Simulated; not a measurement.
## AlGaN2 (P3m1), ideal shear of a crystal plane

These are results of an electronic-structure code, DFT r2SCAN, scalar-relativistic, plane waves, PAW, not measurements. Cutoff 500 eV, Γ-centred 8×8×3 k-points, Gaussian smearing of 0.05 eV. No spin polarisation. Energies are free energies at this smearing, counted from the undisturbed cell; pressure is positive in compression.

The undisturbed cell (as given, not relaxed at this level; it stands at -0.4 GPa, and it needn't be the usual structure):

```
Al Ga N
1.0
    -3.14528    0.00000    0.00000
    -1.57264   -2.72389    0.00000
     0.00000    0.00000   10.19379
Al Ga N
2 2 4
Direct
  0.00000 0.00000 0.34738
  0.00000 0.00000 0.84738
  0.66667 0.66667 0.09634
  0.66667 0.66667 0.59634
  0.66667 0.66667 0.90365
  0.66667 0.66667 0.40365
  0.00000 0.00000 0.16183
  0.00000 0.00000 0.66183
```

The cut lies on the cell's a–b face, a (0 0 1) plane (indices in the standard cell, whose axes needn't be the Cartesian ones shown) of area 8.57 Å², between layers 1.96 Å apart. Vector c is tilted by f times 1·a + 0·b (length 3.145 Å) with the atoms' Cartesian places fixed: one unrelaxed fault a cell. The traction is dγ/du, the slope of γ against the slip u in Å. Some rows repeat others by symmetry and weren't run.

| f | γ (mJ/m²) | traction (GPa) |
| --- | --- | --- |
| 0.0000 | 0 | 0.0 |
| 0.1000 | 186 | 11.8 |
| 0.2000 | 734 | 22.5 |
| 0.3000 | 1539 | 27.1 |
| 0.4000 | 2306 | 19.4 |
| 0.5000 | 2631 | 0.0 |
| 0.6000 | 2306 | -19.4 |
| 0.7000 | 1539 | -27.1 |
| 0.8000 | 734 | -22.5 |
| 0.9000 | 186 | -11.8 |

Question: Read off the first barrier and the stress needed to climb it, and compare with Frenkel's sinusoid.

Answer: The first sampled maximum lies at f = 0.500, a slip of 1.57 Å, with γ ≈ 2631 mJ/m², which stands in for the unstable fault energy γ_us, and the steepest sampled slope before it is 27.1 GPa. A sinusoid γ = γ_us sin²(πu/λ) with its maximum there has λ = 3.15 Å and a largest slope πγ_us/λ = 26.3 GPa (1 mJ/m² per Å = 0.01 GPa). The stand-in is too high: the stress and forces give a traction of 4.6 GPa across the line at this point, so it is no saddle, and slip that bends off the line crosses lower.

Question: Is there a metastable fault on this line?

Answer: Apart from points where γ returns to about zero, no local minimum shows among the samples, so at this sampling the line offers no fault for a dislocation to split on; a fault can still lie off the line.

The cut is rigid; relaxing the faces lowers these energies and usually the stresses.

Cost: 6 runs of about 5.8 core-minutes in all, on Arm Neoverse V1 (shared hosts).